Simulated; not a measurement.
**ZnO: F interstitial**

All numbers below come from DFT PBE, scalar-relativistic, plane waves, PAW. (420 eV cutoff, 2×2×2 k-mesh, shifted by half a step, Gaussian smearing of 0.01 eV, collinear spin in charge 0 alone)

Host crystal, relaxed:

```
Zn O
1.0
     3.27939    0.00000    0.00000
    -1.63970    2.84004    0.00000
     0.00000    0.00000    5.29323
Zn O
2 2
Direct
  0.66667 0.33333 0.50060
  0.33333 0.66667 0.00060
  0.66667 0.33333 0.87971
  0.33333 0.66667 0.37971
```

Supercell of 48 atoms, rows in host cell vectors: 0 2 1; -2 -2 1; 2 0 1. Atoms relax at the host's cell, keeping the symmetry that the supercell leaves at the site. The cell is small, so energies carry finite-size errors of tenths of an eV. The host's Kohn–Sham gap is 0.74 eV. Atoms are taken from and returned to the elements' standard states. Charged cells are corrected for image charges with the computed static dielectric tensor (mean 10.9) and aligned with the host's potential at far atoms (alignment terms reach 0.15 eV). No band-filling term is added, and the Fermi level counts from the host's valence band top.

Starting moments were lost in some runs.

Defect: F interstitial at (0.000, 0.000, 0.458) of the host cell.

Problem. What is the formation energy of the neutral defect?

Solution. 0.23 eV.

Problem. Does the neutral defect carry a moment, and how do its surroundings relax?

Solution. It adds no moment. The nearest neighbours before are 3 Zn at 1.91 Å, 3 O at 1.94 Å; after relaxation the atoms near the site are 3 Zn at 2.04 Å, 3 O at 2.41 Å; the largest move is 1.12 Å.

Problem. Charges 0, -1 were computed. Which is stable where in the gap?

Solution. Among the charges computed the stable one is 0 at the valence band top, changing to -1 at 0.10 eV. In charge 0 the cell has partly filled bands: a level of the defect may be part filled, the carrier may sit in the host's bands, or levels may cross between the k points, so transitions that involve it are doubtful. Other sites of the defect weren't tried. Levels between neighbouring charges: (0/-1) 0.10 eV.

Run times: 6 of the runs behind this (inputs of 2 to 49 atoms) took 3.8 s to 7.9 min of wall time each (median 31 s), on 1 to 4 threads of Arm Neoverse V1 (where recorded). Among them: PBE single point (48 atoms), 22 s on 4 threads; PBE relaxation (2 runs, 49 atoms), 77 s to 7.9 min each on 4 threads. Launch command of the longest: `dft run input.yaml --threads 4 --pin off --max-ram 6144MiB --backend cpu --events-out ev --progress --plain --runs-dir out`. Each time covers all that its run computed. Some machines were shared, so the times are rough. The program was a development build.
